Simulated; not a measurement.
**LiNbO₃ and a variant**

Base: an entry of the Crystallography Open Database (COD) whose atoms were relaxed with PBE, the cell held.

```
Li Nb O
1.0
     2.57510    1.48673    4.62177
    -2.57510    1.48673    4.62177
     0.00000   -2.97347    4.62177
Li Nb O
2 2 6
Direct
  0.27766 0.27766 0.27766
  0.77766 0.77766 0.77766
  0.99563 0.99563 0.99563
  0.49563 0.49563 0.49563
  0.10257 0.35854 0.71489
  0.71489 0.10257 0.35854
  0.35854 0.71489 0.10257
  0.21489 0.85854 0.60257
  0.85854 0.60257 0.21489
  0.60257 0.21489 0.85854
```

Atom numbers follow the list; atoms alike are taken as one site, whose name carries the number of the first.

The numbers come from a DFT calculation (PBE, plane waves and PAW, scalar-relativistic, 420 eV cutoff, Γ-centred 7×7×7 k-points, Fermi–Dirac smearing 0.02 eV).

Gradients in 10²¹ V/m²:

| site | atoms | V_zz base | η base | V_zz variant | η variant |
| --- | --- | --- | --- | --- | --- |
| Li | 1, 2 | 0.059 | 0.00 | 0.066 | 0.00 |
| Nb | 3, 4 | 3.49 | 0.00 | 4.21 | 0.00 |
| O | 5, 6, 7, 8, 9, … | 1.99 | 0.99 | -2.00 | 0.98 |

**Question.** Which change was made?
A. volume scaled by 1.06, ions relaxed
B. z compressed by 1 %, ions relaxed
C. z stretched by 3 %, ions relaxed
D. volume scaled by 0.98, ions relaxed

**Answer.** B. The largest change of V_zz along a kept axis is on Nb, from 3.49 to 4.21. In per cent, |V_zz| changes by +21 on Nb (all sites that start above 0.5, bar those whose gradient vanishes or changes sign or whose main axis turns by over 40°). On O the largest principal value lies along another axis in the second run, so the two V_zz can't be compared directly.

Without spin–orbit coupling (the program notes it for Nb) the gradients can shift by some per cent, and by up to a factor of two, as the program warns. With these PAW files V_zz is typically within 2 to 3 % of all-electron values, but misses above 10 % occur on Li.

Time and hardware: 5 timed runs behind this (inputs of 10 atoms) took 17 to 32 s of wall time each (median 24 s), on 4 threads of Intel Xeon Platinum 8259CL (Skylake/Cascade Lake). Launch command: `dft run input.yaml --threads 4 --pin off --max-ram 8192MiB --backend cpu --events-out ev --progress --plain --runs-dir out`. The hosts were shared, so the times are rough. The program was a development build.
